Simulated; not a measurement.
Structure from Materials Project entry mp-2615 (possibly hypothetical), not relaxed further.

A run on LaZn: DFT, PBE, all-electron LAPW, scalar-relativistic. The input:

```yaml
crystal:
  lattice:
    - [3.75622244, 0.0, 0.0]
    - [0.0, 3.75622244, 0.0]
    - [0.0, 0.0, 3.75622244]
  atoms:
    - { symbol: La, position: [0.0, 0.0, 0.0] }
    - { symbol: Zn, position: [0.5, 0.5, 0.5] }
kpoints:
  mp_grid: { grid: [9, 9, 9] }
scf:
  occupations: { method: fermi_dirac, width: 0.08 }
hamiltonian:
  xc: pbe
  pseudopotentials:
    kind: all_electron
    lapw: { basis_error: 0.0005, muffin_tin_radii: { La: 1.822, Zn: 1.822 } }
output:
  forces: true
  stress: true
  eigenvalues: true
```

Q: Did this run give a result to trust?

A: No. The program refused the input. The typed spheres overlap: twice 1.822 Å exceeds the shortest distance, 3.253 Å; smaller radii, or none typed, cure it. It says:
```
Error: `kind: all_electron` solves this crystal on LAPW (the input types lapw, or this build lists no dataset of some species for it), and no LAPW basis is found for it: the given muffin-tin radii of Zn and La, or the smallest supported ones, add up to 3.644 Å, and 3.253 Å are free between these atoms; give smaller radii, or leave one out; where each species has a listed dataset, leave lapw and dirac_shells out and run without spin–orbit coupling, or set another kind (and leave the keys of all_electron out)
```
 The same cell converged in the base run, which differs by not having this change: all sphere radii typed as 1.822 A.
